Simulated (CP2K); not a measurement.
Runs of CP2K 2026.2 on Ge2Mo. Symmetry: I4/mmm, No. 139, tetragonal system. The conventional cell has a = 3.320 Å, b = 3.320 Å, c = 8.186 Å, α = 90.00°, β = 90.00°, γ = 90.00°. Around Mo (site symmetry 4/mmm) lie 10 Ge at 2.70 to 2.77 Å. Around Ge (site symmetry 4mm) lie 5 Ge at 2.65 to 2.76 Å and 5 Mo at 2.70 to 2.77 Å. The cell comes from a database or a generator and needn't be the stable form of this composition.

```csv
task,level,potentials or basis,cell,smearing,EPS_DEFAULT,NGRIDS,points a segment of the path (NPOINTS),bands added on the path,gap on the mesh (eV),pressure (GPa),largest force (eV/Å)
single point,PBEsol,"POTENTIAL_UZH Mo GTH-PBE-q14, Ge GTH-PBE-q4; TZVP-MOLOPT-PBE-GTH basis",as given,fermi-dirac 0.05 eV,1.0E-10,5,-,-,none,3.2,(a)
single point,PBEsol,"POTENTIAL_UZH Mo GTH-PBE-q14, Ge GTH-PBE-q4; TZVP-MOLOPT-PBE-GTH basis","atoms moved at random, drawn with an rms of 0.05 Å",fermi-dirac 0.05 eV,1.0E-10,4,-,-,none,3.7,0.49
band structure,PBEsol,"POTENTIAL_UZH Mo GTH-PBE-q14, Ge GTH-PBE-q4; TZVP-MOLOPT-PBE-GTH basis",as given,fermi-dirac 0.1 eV,1.0E-9,4,10,6,none,3.3,(b)
band structure,LDA,"GTH_POTENTIALS Mo GTH-PADE-q14, Ge GTH-PADE-q4; TZVP-MOLOPT-PBE-GTH basis",as given,fermi-dirac 0.05 eV,1.0E-9,4,8,6,none,-6.4,-
```

Alike in all rows: no spin polarisation; k mesh 11 × 11 × 11.

Problem. Estimate the missing entries.

Solution. (a) 0.08; (b) 0.09.

Caveats: the basis of atomic orbitals isn't converged, which shifts pressures, moduli and gaps; the potentials were made for another functional, which shifts forces and pressure (some runs).

A k mesh can miss the band edges, and the runs leave out spin-orbit coupling on Ge, Mo.

A gap of «none» marks a metal or a gap under the smearing width.

Wall-clock times with 3 atoms in the input: LDA band structure, 1.9 min; PBEsol band structure, 1.9 min; PBEsol single point (2 runs), 2.2 to 3.6 min each. They ran on one thread of Arm Neoverse V1. Launch command of the longest: `OMP_NUM_THREADS=1 cp2k.psmp -i ge2mo_scf.inp -o ge2mo_scf.out`. This isn't a like-for-like benchmark. The hosts were shared, so the times are rough.
